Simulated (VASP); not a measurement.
# MgTe (P6_3mc) in VASP: further runs

Aim: see how the results for MgTe move with the level of theory and the settings. Levels: RPBE, revPBE, BLYP, PW91. Tasks: relaxation of cell and atoms.

All numbers are computed with VASP 6.6.1; they aren't measurements. Logs are shortened: lines on timing, memory, paths and dates and some standing lists are left out, and cuts for length are marked.

## Step 1: The structure

Symmetry: P6_3mc, No. 186, hexagonal system. Conventional cell: a = 4.520 Å, b = 4.520 Å, c = 7.330 Å, α = 90.00°, β = 90.00°, γ = 120.00°. Around Te (site symmetry 3m) lie 4 Mg at 2.74 to 2.82 Å. Mg (site symmetry 3m) is surrounded by 4 Te at 2.74 to 2.82 Å.

## Step 2: Relaxation of cell and atoms, RPBE

INCAR

```
SYSTEM = MgTe
ALGO = Normal
EDIFF = 1E-6
EDIFFG = -0.01
ENCUT = 600
GGA = RP
IBRION = 2
ISIF = 3
ISMEAR = -1
LASPH = .True.
LCHARG = .False.
LREAL = .False.
LWAVE = .False.
NELM = 60
NSW = 40
PREC = Accurate
SIGMA = 0.05
```

KPOINTS

```
k-points
0
Gamma
  7 7 4
  0 0 0
```

POSCAR

```
MgTe
1.0
    4.5200000000      0.0000000000      0.0000000000
   -2.2600000000      3.9144348251      0.0000000000
    0.0000000000      0.0000000000      7.3300000000
Te Mg
2 2
Direct
    0.6666666667      0.3333333333      0.8850000000
    0.3333333333      0.6666666667      0.3850000000
    0.6666666667      0.3333333333      0.5000000000
    0.3333333333      0.6666666667      0.0000000000
```

Potentials or basis: VASP PAW PBE potentials, release 64 (Te, Mg).

Command:

```sh
$ cat potpaw_PBE.64/Te/POTCAR potpaw_PBE.64/Mg/POTCAR > POTCAR
$ mpirun -np 1 vasp_std > vasp.out
```

OUTCAR:

```text
SYSTEM = MgTe
   EDIFF = 1E-6
   EDIFFG = -0.01
   ENCUT = 600
   GGA = RP
   IBRION = 2
   ISIF = 3
   ISMEAR = -1
   LASPH = .True.
   LREAL = .False.
   NELM = 60
   NSW = 40
   PREC = Accurate

 ion  position               nearest neighbor table
   1  0.667  0.333  0.885-   4 2.74   4 2.74   4 2.74   3 2.82
   2  0.333  0.667  0.385-   3 2.74   3 2.74   3 2.74   4 2.82
   3  0.667  0.333  0.500-   2 2.74   2 2.74   2 2.74   1 2.82
   4  0.333  0.667  0.000-   1 2.74   1 2.74   1 2.74   2 2.82

  LATTYP: Found a hexagonal cell.
 ALAT       =     4.5200000000
 C/A-ratio  =     1.6216814159

  Lattice vectors:

 A1 = (   4.5200000000,   0.0000000000,   0.0000000000)
 A2 = (  -2.2600000000,   3.9144348251,   0.0000000000)
 A3 = (   0.0000000000,   0.0000000000,   7.3300000000)

Analysis of symmetry for initial positions (statically):
=====================================================================
 Subroutine PRICEL returns:
 Original cell was already a primitive cell.

 Routine SETGRP: Setting up the symmetry group for a
 hexagonal supercell.

 Subroutine GETGRP returns: Found 12 space group operations
 (whereof  6 operations were pure point group operations)
 out of a pool of 24 trial point group operations.

The static configuration has the point symmetry C_3v.
 The point group associated with its full space group is C_6v.

Analysis of symmetry for dynamics (positions and initial velocities):
=====================================================================
 Subroutine PRICEL returns:
 Original cell was already a primitive cell.

 Routine SETGRP: Setting up the symmetry group for a
 hexagonal supercell.

 Subroutine GETGRP returns: Found 12 space group operations
 (whereof  6 operations were pure point group operations)
 out of a pool of 24 trial point group operations.

The dynamic configuration has the point symmetry C_3v.
 The point group associated with its full space group is C_6v.

 Subroutine INISYM returns: Found 12 space group operations
 (whereof  6 operations are pure point group operations),
 and found     1 'primitive' translations

----------------------------------------------------------------------------------------

                                     Primitive cell

  volume of cell :     129.6915

  direct lattice vectors                    reciprocal lattice vectors
     4.520000000  0.000000000  0.000000000     0.221238938  0.127732360  0.000000000
    -2.260000000  3.914434825  0.000000000     0.000000000  0.255464721  0.000000000
     0.000000000  0.000000000  7.330000000     0.000000000  0.000000000  0.136425648

  length of vectors
     4.520000000  4.520000000  7.330000000     0.255464721  0.255464721  0.136425648

  position of ions in fractional coordinates (direct lattice)
     0.666666667  0.333333333  0.885000000
     0.333333333  0.666666667  0.385000000
     0.666666667  0.333333333  0.500000000
     0.333333333  0.666666667  0.000000000

  ion indices of the primitive-cell ions
   primitive index   ion index
                 1           1
                 2           2
                 3           3
                 4           4

----------------------------------------------------------------------------------------

 KPOINTS: k-points

Automatic generation of k-mesh.
 Grid dimensions read from file:
 generate k-points for:    7    7    4

 Generating k-lattice:

  Cartesian coordinates                     Fractional coordinates (reciprocal lattice)
     0.031605563  0.018247480  0.000000000     0.142857143  0.000000000  0.000000000
     0.000000000  0.036494960  0.000000000     0.000000000  0.142857143  0.000000000
     0.000000000  0.000000000  0.034106412     0.000000000  0.000000000  0.250000000

  Length of vectors
     0.036494960  0.036494960  0.034106412

  Shift w.r.t. Gamma in fractional coordinates (k-lattice)
     0.000000000  0.000000000  0.000000000

 Subroutine IBZKPT returns following result:
 ===========================================

 Found     24 irreducible k-points:

 Following reciprocal coordinates:
            Coordinates               Weight
  0.000000  0.000000  0.000000      1.000000
  0.142857  0.000000  0.000000      6.000000
  0.285714  0.000000  0.000000      6.000000
  0.428571  0.000000  0.000000      6.000000
  0.142857  0.142857  0.000000      6.000000
  0.285714  0.142857  0.000000     12.000000
[... 16 lines left out ...]
  0.428571  0.142857  0.500000      6.000000
  0.285714  0.285714  0.500000      6.000000
   k-points           NKPTS =     24   k-points in BZ     NKDIM =     24   number of bands    NBANDS=     12
   number of dos      NEDOS =    301   number of ions     NIONS =      4
   total plane-waves  NPLWV =  77760
   dimension x,y,z NGX =    36 NGY =   36 NGZ =   60
   dimension x,y,z NGXF=    72 NGYF=   72 NGZF=  120
   ions per type =               2   2
   NGX,Y,Z   is equivalent  to a cutoff of  13.24, 13.24, 13.61 a.u.
   NGXF,Y,Z  is equivalent  to a cutoff of  26.48, 26.48, 27.22 a.u.
 SYSTEM =  MgTe
   PREC   = accura    normal or accurate (medium, high low for compatibility)
   ISTART =      0    job   : 0-new  1-cont  2-samecut
   ICHARG =      2    charge: 1-file 2-atom 10-const
   ISPIN  =      1    spin polarized calculation?
   LNONCOLLINEAR =      F non collinear calculations
   LSORBIT =      F    spin-orbit coupling
   LASPH  =      T    aspherical Exc in radial PAW
   ENCUT  =  600.0 eV  44.10 Ry    6.64 a.u.   9.03  9.03 14.64*2*pi/ulx,y,z
   NELM   =     60;   NELMIN=  2; NELMDL= -5     # of ELM steps
   EDIFF  = 0.1E-05   stopping-criterion for ELM
   LREAL  =      F    real-space projection
   EDIFFG = -.1E-01   stopping-criterion for IOM
   NSW    =     40    number of steps for IOM
   IBRION =      2    ionic relax: 0-MD 1-quasi-New 2-CG
   NFREE  =      1    steps in history (QN), initial steepest desc. (CG)
   ISIF   =      3    stress and relaxation
   ISYM   =      2    0-nonsym 1-usesym 2-fastsym
   POTIM  = 0.5000    time-step for ionic-motion
   TEBEG  =    0.0;   TEEND  =   0.0 temperature during run
   PSTRESS=    0.0 pullay stress
   NELECT =      16.0000    total number of electrons
   NUPDOWN=      -1.0000    fix difference up-down
   EMIN   =  10.00;   EMAX   =-10.00  energy-range for DOS
   EFERMI =   0.00;   METHOD = LEGACY
   ISMEAR =    -1;   SIGMA  =   0.05  broadening in eV -4-tet -1-fermi 0-gaus
   EFERMI_NEDOS =   21; number of points for ismear=-14 and -15
   IALGO  =     38    algorithm
   IMIX   =      4    mixing-type and parameters
     AMIX     =   0.40;   BMIX     =  1.00
     AMIX_MAG =   1.60;   BMIX_MAG =  1.00
  volume/ion in A,a.u.               =      32.42       218.80
  Fermi-wavevector in a.u.,A,eV,Ry     =   0.814975  1.540080  9.036777  0.664184
  Thomas-Fermi vector in A             =   1.924979
   LORBIT       =      0    0 simple, 1 ext, 2 COOP (PROOUT), +10 PAW based schemes
   GGA     = RP    functional components
   LHFCALC =     F    Hartree Fock is set to
   AEXX    =    0.0000 exact exchange contribution
   IVDW    =     0    specifies the selected vdW correction
   LEPSILON=     F    determine dielectric tensor
   LRPA    =     F    only Hartree local field effects (RPA)
 conjugate gradient relaxation of ions
 non-spin polarized calculation
  energy-cutoff  :      600.00
  volume of cell :      129.69
 maximum number of plane-waves:      4363
   NGX = 19   NGY = 19   NGZ = 29

--------------------------------------- Ionic step        1  -------------------------------------------

 number of electron      16.0000000 magnetization

 Free energy of the ion-electron system (eV)
  ---------------------------------------------------
  ext. energy  EPLUGINS =         0.00000000
  ---------------------------------------------------
  free energy    TOTEN  =       -11.77093335 eV

  energy without entropy =      -11.77093335  energy(sigma->0) =      -11.77093335

------------------------ aborting loop because EDIFF is reached ----------------------------------------

  FORCE on cell =-STRESS in cart. coord.  units (eV):
  Direction    XX          YY          ZZ          XY          YZ          ZX
  --------------------------------------------------------------------------------------
  -------------------------------------------------------------------------------------
  Total        3.3218411      3.3218411      2.1353825      0.0000000      0.0000000      0.0000000
  in kB       41.0372227     41.0372227     26.3800000      0.0000000      0.0000000      0.0000000
  external PRESSURE =      36.1514818 kB  Pullay stress =       0.0000000 kB
[... 95 lines left out ...]
  FREE ENERGIE OF THE ION-ELECTRON SYSTEM (eV)
  ---------------------------------------------------
  free  energy   TOTEN  =       -11.9122456658 eV

  energy  without entropy=      -11.9122456657  energy(sigma->0) =      -11.91224567

[... ionic steps 4 to 7 ...]

--------------------------------------- Ionic step        8  -------------------------------------------

 number of electron      15.9999999 magnetization

------------------------ aborting loop because EDIFF is reached ----------------------------------------

  FORCE on cell =-STRESS in cart. coord.  units (eV):
  Direction    XX          YY          ZZ          XY          YZ          ZX
  --------------------------------------------------------------------------------------
  -------------------------------------------------------------------------------------
  Total       -0.0955182     -0.0955182      0.1679641      0.0000000      0.0000000      0.0000000
  in kB       -1.0743826     -1.0743826      1.8892494      0.0000000      0.0000000      0.0000000
  external PRESSURE =      -0.0865052 kB  Pullay stress =       0.0000000 kB
[... 61 lines left out ...]
  energy  without entropy=      -11.9160421929  energy(sigma->0) =      -11.91604219

--------------------------------------- Ionic step       10  -------------------------------------------

 number of electron      15.9999999 magnetization

 Free energy of the ion-electron system (eV)
  ---------------------------------------------------
  ext. energy  EPLUGINS =         0.00000000
  ---------------------------------------------------
  free energy    TOTEN  =       -11.91609786 eV

  energy without entropy =      -11.91609786  energy(sigma->0) =      -11.91609786

 E-fermi :   2.6504     XC(G=0):  -7.4400

 val. band max:        1.6322138394   @ k =   0.0000   0.0000   0.0000
 cond. band min:       4.0313304945   @ k =   0.0000   0.0000   0.0000
 fundamental gap:      2.3991166551
 Fermi energy:         2.6503541699

 k-point     1 :       0.0000    0.0000    0.0000
  band No.  band energies     occupation
      1      -8.3623      2.00000
      2      -7.8363      2.00000
      3      -1.3657      2.00000
      4       1.1747      2.00000
      5       1.1747      2.00000
      6       1.6208      2.00000
      7       1.6208      2.00000
      8       1.6322      2.00000
      9       4.0313      0.00000
     10       4.6133      0.00000
     11       6.9095      0.00000
     12       6.9095      0.00000
[... 374 lines left out ...]
  FREE ENERGIE OF THE ION-ELECTRON SYSTEM (eV)
  ---------------------------------------------------
  free  energy   TOTEN  =       -11.9160978640 eV

  energy  without entropy=      -11.9160978639  energy(sigma->0) =      -11.91609786

 reached required accuracy - stopping structural energy minimisation
```

It took 6.7 min on 1 thread of Intel Xeon Platinum 8488C (Sapphire Rapids), shared host; peak memory 0.3 GiB.

Results:

```yaml
Free_energy: -11.9161 eV
Relaxed_volume: 35.59 Å³/atom
Relaxed_cell: a = 4.658 Å, b = 4.658 Å, c = 7.577 Å, α = 90.00°, β = 90.00°, γ = 120.00°
Space_group_after_relaxing_to_0.05_Å: P6_3mc (No. 186)
Energy_gained_by_relaxing: 36.3 meV/atom
Ionic_steps: 10
Pressure_after_relaxing: 0.0 GPa
Band_gap_on_the_k_mesh: 2.40 eV, direct
```

Step by step:
```csv
step,energy change (eV),largest force (eV/Å),pressure (GPa),volume (Å³)
1,0.0000,0.2391,3.62,129.69
2,-0.1398,0.0561,-0.34,143.90
3,-0.1413,0.0699,-0.01,142.39
4,-0.1413,0.0675,-0.06,142.65
5,-0.1423,0.0532,-0.06,142.61
6,-0.1443,0.0086,-0.03,142.51
7,-0.1430,0.0895,0.03,142.29
8,-0.1447,0.0214,-0.01,142.44
9,-0.1451,0.0086,0.02,142.33
10,-0.1452,0.0014,0.01,142.36
```

Final structure:
```yaml
crystal:
  lattice:
    - [4.65775, 0.00000, 0.00000]
    - [-2.32887, 4.03373, 0.00000]
    - [0.00000, 0.00000, 7.57710]
  atoms:
    - { symbol: Te, position: [0.66667, 0.33333, 0.88078] }
    - { symbol: Te, position: [0.33333, 0.66667, 0.38078] }
    - { symbol: Mg, position: [0.66667, 0.33333, 0.50422] }
    - { symbol: Mg, position: [0.33333, 0.66667, 0.00422] }
```

Caveat: the PAW data sets were made with another functional, which shifts forces and pressure a little; spin-orbit coupling is left out, which moves the levels of the heavy elements. A hybrid or GW would open this gap; RPBE tends to underestimate it.

## Step 3: Relaxation of cell and atoms, revPBE

INCAR

```
SYSTEM = MgTe
ALGO = Fast
EDIFF = 1E-6
EDIFFG = -0.01
ENCUT = 600
GGA = RE
IBRION = 2
ISIF = 3
ISMEAR = -1
LASPH = .True.
LCHARG = .False.
LREAL = .False.
LWAVE = .False.
NELM = 100
NSW = 60
PREC = Accurate
SIGMA = 0.05
```

KPOINTS is that of step 2.

POSCAR is that of step 2.

Potentials or basis: VASP PAW PBE potentials, release 64 (Te, Mg).

Command:

```sh
$ cat potpaw_PBE.64/Te/POTCAR potpaw_PBE.64/Mg/POTCAR > POTCAR
$ mpirun -np 1 vasp_std > vasp.out
```

Run time: 5.7 min. Hardware: 1 thread of Intel Xeon Platinum 8488C (Sapphire Rapids), shared host; peak memory 0.3 GiB.

Results (log left out):

| Property | Result |
| --- | --- |
| Free energy | -11.9992 eV |
| Relaxed volume | 35.33 Å³/atom |
| Relaxed cell | a = 4.646 Å, b = 4.646 Å, c = 7.558 Å, α = 90.00°, β = 90.00°, γ = 120.00° |
| Space group after relaxing (to 0.05 Å) | P6_3mc (No. 186) |
| Energy gained by relaxing | 31.4 meV/atom |
| Ionic steps | 9 |
| Pressure after relaxing | 0.0 GPa |
| Band gap on the k mesh | 2.39 eV, direct |

Step by step:
| step | energy change (eV) | largest force (eV/Å) | pressure (GPa) | volume (Å³) |
| --- | --- | --- | --- | --- |
| 1 | 0.0000 | 0.2374 | 3.34 | 129.69 |
| 2 | -0.1206 | 0.0562 | -0.34 | 142.80 |
| 3 | -0.1220 | 0.0709 | -0.02 | 141.36 |
| 4 | -0.1220 | 0.0684 | -0.06 | 141.60 |
| 5 | -0.1230 | 0.0522 | -0.05 | 141.55 |
| 6 | -0.1248 | 0.0017 | -0.01 | 141.39 |
| 7 | -0.1250 | 0.0231 | 0.01 | 141.32 |
| 8 | -0.1257 | 0.0052 | 0.01 | 141.32 |
| 9 | -0.1257 | 0.0010 | 0.01 | 141.32 |

Final structure:
```
CELL_PARAMETERS angstrom
4.64646 0.00000 0.00000
-2.32323 4.02396 0.00000
0.00000 0.00000 7.55813
ATOMIC_POSITIONS crystal
Te 0.66667 0.33333 0.88076
Te 0.33333 0.66667 0.38076
Mg 0.66667 0.33333 0.50424
Mg 0.33333 0.66667 0.00424
```

Levels at points of the mesh, in eV from the valence-band top:
```tsv
k point	band 5	band 6	band 7	band 8	band 9	band 10	band 11	band 12
(0.00, 0.00, 0.00)	-0.46	-0.01	-0.01	0.00	2.39	2.97	5.27	5.27
(0.00, 0.00, 0.50)	-0.25	-0.25	-0.25	-0.25	3.40	3.40	5.53	5.53
```

Caveat: the PAW data sets were made with another functional, which shifts forces and pressure a little; spin-orbit coupling is left out, which moves the levels of the heavy elements. Zero-point motion and thermal expansion aren't in these numbers.

## Step 4: Relaxation of cell and atoms, BLYP

INCAR

```
PREC = Accurate
ENCUT = 600
EDIFF = 1E-6
ISMEAR = -1
SIGMA = 0.05
LREAL = False
LASPH = True
NELM = 100
ALGO = Normal
ISIF = 3
LWAVE = False
LCHARG = False
GGA = B5
ALDAX = 1.0
AGGAX = 1.0
AGGAC = 1.0
ALDAC = 0.0
IBRION = 2
NSW = 40
EDIFFG = -0.01
```

KPOINTS

```
Automatic mesh
0
Gamma
  7 7 4
```

POSCAR is that of step 3.

Command:

```sh
$ cat potpaw_PBE.64/Te/POTCAR potpaw_PBE.64/Mg/POTCAR > POTCAR
$ mpirun -np 1 vasp_std > vasp.out
```

Wall time 7.2 min (1 thread of Intel Xeon Platinum 8488C (Sapphire Rapids), shared host); peak memory 0.3 GiB.

The run converged. Its results:

```yaml
Free_energy: -11.0008 eV
Relaxed_volume: 35.84 Å³/atom
Relaxed_cell: a = 4.663 Å, b = 4.663 Å, c = 7.613 Å, α = 90.00°, β = 90.00°, γ = 120.00°
Space_group_after_relaxing_to_0.05_Å: P6_3mc (No. 186)
Energy_gained_by_relaxing: 41.5 meV/atom
Ionic_steps: 9
Pressure_after_relaxing: 0.0 GPa
Band_gap_on_the_k_mesh: 2.28 eV, direct
```

The path:
```tsv
step	energy change (eV)	largest force (eV/Å)	pressure (GPa)	volume (Å³)
1	0.0000	0.2461	3.88	129.69
2	-0.1587	0.0753	-0.35	145.00
3	-0.1603	0.0877	-0.02	143.39
4	-0.1620	0.0717	-0.01	143.37
5	-0.1653	0.0217	0.01	143.29
6	-0.1629	0.0895	0.05	143.11
7	-0.1659	0.0107	0.02	143.24
8	-0.1660	0.0057	-0.02	143.45
9	-0.1660	0.0006	-0.01	143.38
```

Final structure:
```
Te Mg
1.0
     4.66326    0.00000    0.00000
    -2.33163    4.03850    0.00000
     0.00000    0.00000    7.61334
Te Mg
2 2
Direct
  0.66667 0.33333 0.88034
  0.33333 0.66667 0.38034
  0.66667 0.33333 0.50466
  0.33333 0.66667 0.00466
```

Levels at points of the mesh, in eV from the valence-band top:
```tsv
k point	band 4	band 5	band 6	band 7	band 8	band 9	band 10	band 11	band 12
(0.00, 0.00, 0.00)	-0.43	-0.43	-0.01	0.00	0.00	2.28	2.93	5.29	5.29
(0.00, 0.00, 0.50)	-1.85	-0.23	-0.23	-0.23	-0.23	3.33	3.33	5.56	5.56
```

Caveat: the PAW data sets were made with another functional, which shifts forces and pressure a little; spin-orbit coupling is left out, which moves the levels of the heavy elements; the volume moved by +11 % from the deposited cell, more than functionals usually miss. BLYP gives volumes clearly too large for solids.

(Part 1 of 2 ends here.)
